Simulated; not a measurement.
Ge: equation of state with RPBE

Crystal: Ge.

```
CELL_PARAMETERS angstrom
0.00000 2.82891 2.82891
2.82891 0.00000 2.82891
2.82891 2.82891 0.00000
ATOMIC_POSITIONS crystal
Ge 0.75000 0.75000 0.75000
Ge 0.50000 0.50000 0.50000
```

| Quantity | Value |
| --- | --- |
| Program | unnamed code |
| Task | equation of state |
| Functional | RPBE |
| Potentials or basis | built-in PAW |
| Cutoff | 420 eV |
| Density cutoff | 1680 eV |
| k mesh | 8 × 8 × 8 |
| Occupations | fermi-dirac, width 0.05 eV |
| Spin | no spin polarisation |

| Property | Result |
| --- | --- |
| Equilibrium volume | 24.64 Å³/atom (rough: see the caveat) |
| Bulk modulus | 52 GPa (rough) |

Energy against volume, from the lowest point:
```tsv
volume (Å³/atom)	energy (meV/atom)
21.281	96.79
21.733	68.57
22.186	45.95
22.639	28.32
23.092	15.05
23.545	5.73
23.997	0.00
```

All runs of the series together: 21 s on 2 threads of Intel(R) Xeon(R) Processor @ 2.50GHz (Skylake/Cascade Lake), on a shared host.

Caveat: the potentials were made for another functional, which shifts forces and pressure; the minimum lies near or beyond the end of the volumes run.
